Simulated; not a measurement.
**Ta2O5: the gap under strain**

Ta2O5, P2/m, a = 3.839 Å, b = 3.860 Å, c = 6.779 Å, β = 106.4°. The structure is a Materials Project entry; whether it is the stable form wasn't checked. The program: PBEsol, PAW, 420 eV, Γ-centred 8×8×4 mesh on 7 atoms, Gaussian smearing 0.02 eV; no spin polarisation. Series: equal strain along all axes, cell held, atoms relaxed; x is the strain in per cent. The gap is sought over the whole zone.

```
x (%) gap y (eV)
 -3.0           ?
 -1.5       2.249
  0.0       2.164
  1.5       2.069
  3.0       1.970
```

**Question.** Fit y = E0 + c1 x + c2 x² to the other rows, give the deformation potential for this strain, and predict the missing gap.

**Answer.** Least squares on the rows shown. y = 2.1631 − 0.059800 x − 0.0015556 x². The deformation potential is 100 c1 = -5.98 eV per unit strain of each axis, or a third of that, -1.99 eV, as the usual dE_g/d ln V. At x = -3.0 the fit asked for gives 2.328 eV. The run gave 2.621 eV, so the fit is 0.293 eV too low, 45 % of the span of the series, against an rms of 0.0007 eV on the fitted rows. The row lies outside the fitted range. With a term in x³ added, a fit to the same known rows (none to spare) predicts 2.318 eV, no real gain. The records add, with no proof that it causes the miss: a band edge sits at another point of the zone than in the run one row down.

Spin-orbit coupling is left out, which matters for the bands of heavy elements. Semilocal functionals give gaps under the measured ones; changes of the gap mostly carry over better.

Cost: 5 runs of about 4.5 core-minutes in all, on Intel Xeon Platinum 8488C (Sapphire Rapids) (shared hosts).